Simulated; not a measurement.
## Equilibrium volume of C by functional

```cif
data_structure
_symmetry_space_group_name_H-M 'Fmmm'
_symmetry_Int_Tables_number 69
_cell_length_a 2.4560
_cell_length_b 4.2540
_cell_length_c 6.6960
_cell_angle_alpha 90.000
_cell_angle_beta 90.000
_cell_angle_gamma 90.000
_cell_volume 69.96
loop_
_atom_site_label
_atom_site_type_symbol
_atom_site_symmetry_multiplicity
_atom_site_Wyckoff_symbol
_atom_site_fract_x
_atom_site_fract_y
_atom_site_fract_z
_atom_site_occupancy
C1 C 8 h 0.50000 0.66667 0.00000 1
```

The runs use the primitive cell with vectors (0.000, 2.127, 3.348), (1.228, 0.000, 3.348), (1.228, 2.127, 0.000) Å, to which the k mesh refers.

It takes space group Fmmm (No. 69, orthorhombic). Conventional cell: a = 2.456 Å, b = 4.254 Å, c = 6.696 Å, α = 90.00°, β = 90.00°, γ = 90.00°. C (site symmetry m2m) has 3 C at 1.42 Å as nearest neighbours.

The cell is COD entry 9000046, as deposited and not checked against the literature; nothing was relaxed.

All-electron LAPW, scalar-relativistic.

Sampling and basis: a Γ-centred 18×18×18 k mesh, Fermi–Dirac smearing of 0.05 eV, basis error target 0.25 meV/atom, no spin polarisation.

With PBE, a Birch–Murnaghan fit over five volumes gives V0 = 8.89 Å³/atom, B0 = 274.5 GPa and B0′ = 3.57. At the listed cell (8.74 Å³/atom) the functionals give these pressures:

```tsv
functional	P (GPa)
PBE	4.53
LDA	-3.79
PBEsol	1.39
r²SCAN	0.22
```

Q: Taking the stiffness at this cell, B = B0 + B0′P = 290.7 GPa, to hold for all functionals, estimate each one's zero-pressure volume for this shape.

A: Murnaghan's form from the cell, V0 = V (1 − B0′P/B)^(−1/B0′), gives LDA 8.63, PBEsol 8.79, r²SCAN 8.75 Å³/atom, against 8.89 for PBE; in length, LDA -1.0 %, PBEsol -0.4 %, r²SCAN -0.5 % from PBE. Each functional's own stiffness differs, by 20 to 30 % at times, and the shifts of volume are uncertain by as much.

Q: A second r²SCAN run at V/V(cell) = 0.96 gives 12.92 GPa. Use both r²SCAN points to improve its estimate.

A: The mean modulus over that step is −ΔP/Δln V = 311 GPa. A Murnaghan curve with the same B0′ through both points has B0 = 288 GPa and V0 = 8.75 Å³/atom, which confirms the first estimate of 8.75.

Timing: 14 timed runs behind this (inputs of 2 atoms) took 56 s to 2.2 min of wall time each (median 89 s), on one thread of various Arm Neoverse and Intel Xeon processors (where recorded). Launch command of the longest: `dft run input.yaml --threads 1 --pin off --max-ram 2048MiB --backend cpu --events-out ev --progress --plain --runs-dir out`. Some hosts were shared, and the program was a development build.
